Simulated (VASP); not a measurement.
The system is SrH3Pd.

```
CELL_PARAMETERS angstrom
3.82819 0.00000 0.00000
0.00000 3.82819 0.00000
0.00000 0.00000 3.82819
ATOMIC_POSITIONS crystal
Sr 0.50000 0.50000 0.50000
H 0.50000 0.00000 0.00000
H 0.00000 0.50000 0.00000
H 0.00000 0.00000 0.50000
Pd 0.00000 0.00000 0.00000
```

The cell comes from a database or a generator and needn't be the stable form of this composition.

Base run:

- Program: VASP 6.6.1
- Functional: RPBE
- Potentials or basis: VASP PAW PBE potentials, release 64 (Sr_sv, H, Pd)
- Cutoff: 520 eV
- k mesh: 7 × 7 × 7
- Occupations: gaussian, width 0.1 eV
- Spin: no spin polarisation

Its results: band gap on the k mesh none (metal or under the smearing width); pressure 3.6 GPa.

Question: The run is repeated on the same cell with these changes: functional from RPBE to BLYP; further incar settings from ALGO = Normal; EDIFF = 1e-07; NBANDS = 20 to ALGO = Normal; EDIFF = 1e-06; NBANDS = 20. What comes out?

Answer: Band gap on the k mesh none (metal or under the smearing width); pressure 4.9 GPa.

Caveats: the PAW data sets were made with another functional, which shifts forces and pressure a little.

Wall-clock times with 5 atoms in the input: RPBE single point, 24 s; BLYP single point, 26 s. They ran on one MPI rank of Intel Xeon Platinum 8488C (Sapphire Rapids). Launch command: `mpirun -np 1 vasp_std > vasp.out`. The times give a sense of scale, and aren't a controlled comparison. The hosts were shared with other jobs, which can slow a run.
